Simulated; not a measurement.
# Which way does InAs + YP ⇌ InP + YAs run?

Plane-wave DFT with scalar-relativistic PAW potentials, cutoff 420 eV, Γ-centred meshes chosen by cell and gap, Gaussian smearing with energies taken to zero width. Every cell was relaxed (cell and atoms) in a run of its own, within the symmetry of its start. Functional: PBEsol.

Total energies hold large constants for each element; a whole number of eV per atom of each element is taken off below, which cancels in a balanced reaction.

| compound | lowest structure computed | structures tried | V (Å³/atom) | gap on mesh (eV) | E (eV per formula unit, common shift removed) |
| --- | --- | --- | --- | --- | --- |
| InAs | F-43m | 3 | 28.19 | 0.00 | -0.8285 |
| YP | Fm-3m | 3 | 21.99 | 0.00 | -3.4853 |
| InP | F-43m | 3 | 25.39 | 0.57 | -0.8670 |
| YAs | Fm-3m | 1 | 23.74 | 0.00 | -3.2813 |

Task: Work out the reaction energy at 0 K.

Result: ΔE = E(InP) + E(YAs) − E(InAs) − E(YP) = 0.166 eV, or 16 kJ per mole of reaction (41 meV/atom). The left side is lower: In takes As and Y takes P. All four are computed as solids; where they are solids at ordinary conditions entropy changes little. A lower structure that wasn't tried would shift the value, and mixed crystals may lie lower than either side.

Timing: 4 timed runs behind this (PBEsol cell relaxation; inputs of 2 atoms) needed 4.8 to 48 s of wall time each, on 1 to 4 threads of various AMD EPYC, Arm Neoverse and Intel Xeon processors (where recorded). Some hosts were shared with other jobs. The program was a development build.
